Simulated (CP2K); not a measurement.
TiO in CP2K: convergence with supercell

Crystal: TiO.

```
Ti O
1.0
     3.03100    0.00000    0.00000
    -1.51550    2.62492    0.00000
     0.00000    0.00000    3.23770
Ti O
1 1
Direct
  0.66667 0.33333 0.00000
  0.00000 0.00000 0.50000
```

| Item | Value |
| --- | --- |
| Program | CP2K 2026.2 |
| Task | single point |
| Functional | r2SCAN |
| Potentials or basis | POTENTIAL_UZH Ti GTH-SCAN-q12, O GTH-SCAN-q6; DZVP-MOLOPT-SR-GTH basis |
| Density cutoff | 12245 eV |
| Occupations | fermi-dirac, width 0.01 eV |
| Spin | no spin polarisation |

These are the settings of the first run; the series varies supercell, with any setting tied to it.

Hardware: 1 thread of Arm Neoverse V1, on a shared host.

| supercell | energy less the tightest run, at zero smearing (meV/atom) | pressure (GPa) | largest force (eV/Å) | gap on the mesh (eV) | SCF cycles | CPU time (s) | peak memory (GiB) |
| --- | --- | --- | --- | --- | --- | --- | --- |
| 1 × 1 × 1 | 1862.21 | -12.31 | 0.000 | 3.452 | 21 | 130 | 0.28 |
| 2 × 1 × 1 | 570.84 | -34.44 | 2.272 | 2.688 | 19 | 190 | 0.43 |
| 2 × 2 × 1 | 0.00 | -45.98 | 0.000 | 2.810 | 17 | 310 | 0.72 |
| 2 × 2 × 2 | timed out after 600 s | - | - | - | - | - | - |
| 3 × 2 × 2 | timed out after 600 s | - | - | - | - | - | - |
| 3 × 3 × 2 | timed out after 600 s | - | - | - | - | - | - |
| 3 × 3 × 3 | timed out after 600 s | - | - | - | - | - | - |

Not settled before the last step: the energy (to 1 meV/atom), the pressure (to 0.1 GPa), the largest force (to 0.005 eV/Å), the gap on the mesh (to 0.01 eV). The tightest run that finished is the yardstick and may itself not be fully converged.

Caveat, for the tightest run too: a small supercell at the Gamma point samples the zone coarsely, so gaps, energies and pressures aren't converged; the pressure on the cell as given is tens of GPa; the basis of atomic orbitals isn't converged, which shifts pressures, moduli and gaps.
